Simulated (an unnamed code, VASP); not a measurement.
Given: the input of a run of VASP 6.6.1 on HfO2.

INCAR

```
ALGO = Normal ; EDIFF = 1E-6
ENCUT = 520 ; GGA = PE
ISIF = 2 ; ISMEAR = -1
LASPH = True ; LCHARG = True
LELF = True ; LREAL = False
LVHAR = True ; LWAVE = False
NBANDS = 56 ; NELM = 60
PREC = Accurate ; SIGMA = 0.05
```

File KPOINTS:

```
k-points
0
Gamma
  2 4 2
```

Contents of POSCAR:

```
HfO2
1.0
    5.5563950000      0.0000000000      0.0000000000
    0.0000000000      3.3335970000      0.0000000000
    0.0000000000      0.0000000000      6.5049950000
Hf O
4 8
Direct
    0.7486820000      0.7500000000      0.6078710000
    0.2513180000      0.2500000000      0.3921290000
    0.2486820000      0.7500000000      0.8921290000
    0.7513180000      0.2500000000      0.1078710000
    0.6394990000      0.2500000000      0.4234000000
    0.3605010000      0.7500000000      0.5766000000
    0.1394990000      0.2500000000      0.0766000000
    0.8605010000      0.7500000000      0.9234000000
    0.5207940000      0.2500000000      0.8414530000
    0.4792060000      0.7500000000      0.1585470000
    0.0207940000      0.2500000000      0.6585470000
    0.9792060000      0.7500000000      0.3414530000
```

Potentials or basis: VASP PAW PBE potentials, release 64 (Hf_pv, O).

Command:

```console
$ cat potpaw_PBE.64/Hf_pv/POTCAR potpaw_PBE.64/O/POTCAR > POTCAR
$ mpirun -np 1 vasp_std > vasp.out
```

**Question.** Translate it to the unnamed code. Potentials there: unnamed-code PAW.

**Answer.** As run (the cutoff follows the program's own potentials):

File input.yaml:

```yaml
crystal:
  lattice:
    - [5.556395, 0.0, 0.0]
    - [0.0, 3.333597, 0.0]
    - [0.0, 0.0, 6.504995]
  atoms:
    - { symbol: Hf, position: [0.748682, 0.75, 0.607871] }
    - { symbol: Hf, position: [0.251318, 0.25, 0.392129] }
    - { symbol: Hf, position: [0.248682, 0.75, 0.892129] }
    - { symbol: Hf, position: [0.751318, 0.25, 0.107871] }
    - { symbol: O, position: [0.639499, 0.25, 0.4234] }
    - { symbol: O, position: [0.360501, 0.75, 0.5766] }
    - { symbol: O, position: [0.139499, 0.25, 0.0766] }
    - { symbol: O, position: [0.860501, 0.75, 0.9234] }
    - { symbol: O, position: [0.520794, 0.25, 0.841453] }
    - { symbol: O, position: [0.479206, 0.75, 0.158547] }
    - { symbol: O, position: [0.020794, 0.25, 0.658547] }
    - { symbol: O, position: [0.979206, 0.75, 0.341453] }
hamiltonian:
  xc: pbe
  pseudopotentials: { kind: paw }
kpoints:
  mp_grid: { grid: [2, 4, 2] }
scf:
  occupations: { method: fermi_dirac, width: 0.05 }
output:
  forces: true
  stress: true
  eigenvalues: true
```

Potentials or basis: unnamed-code PAW.

Run with:

```sh
$ dft run input.yaml --threads 4 --pin off --max-ram 11264MiB --backend cpu --events-out ev --progress --plain --runs-dir out
```

Both were run:

|  | VASP | unnamed code | unnamed code less VASP |
| --- | --- | --- | --- |
| gap on the k mesh at the Fermi level (eV) | 3.40 | 3.45 | +0.053 |
| least direct gap on the mesh (eV) | 3.40 | 3.45 | +0.053 |
| pressure (GPa) | -0.4 | 3.3 | +3.70 |
| largest component of the traceless stress (GPa) | 0.04 | 0.08 | +0.048 |
| rms of the force components (eV/Å) | 0.008 | 0.030 | +0.0211 |

Atom by atom the forces differ by 0.034 eV/Å (rms over components). With one functional, cell and mesh, what is left measures potentials, basis and numerics. The two sets of potentials don't hold the same shells in valence.

Caveats: the k mesh is coarse (spacing up to 0.57 Å⁻¹), so the values aren't converged; spin-orbit coupling is left out, which moves the levels of the heavy elements; the pressure holds a Pulay correction of +0.9 GPa for the finite cutoff (unnamed code). Expect the measured gap to be larger: semilocal functionals such as PBE lack the derivative discontinuity.

Cost of the runs:

|  | VASP | unnamed code |
| --- | --- | --- |
| wall time | not given | 2.4 s |
| run on | 1 core | 4 threads |
| processor | AMD EPYC 9R45 (Zen 5) | AMD EPYC 7R43 (Zen 3) |
| launch command | `mpirun -np 1 vasp_std > vasp.out` | `dft run input.yaml --threads 4 --pin off --max-ram 11264MiB --backend cpu --events-out ev --progress --plain --runs-dir out` |

Each run was timed once on a shared host, so it is rough. A time includes anything else that the run computed. The unnamed code was a development build. These times show the scale of the cost.
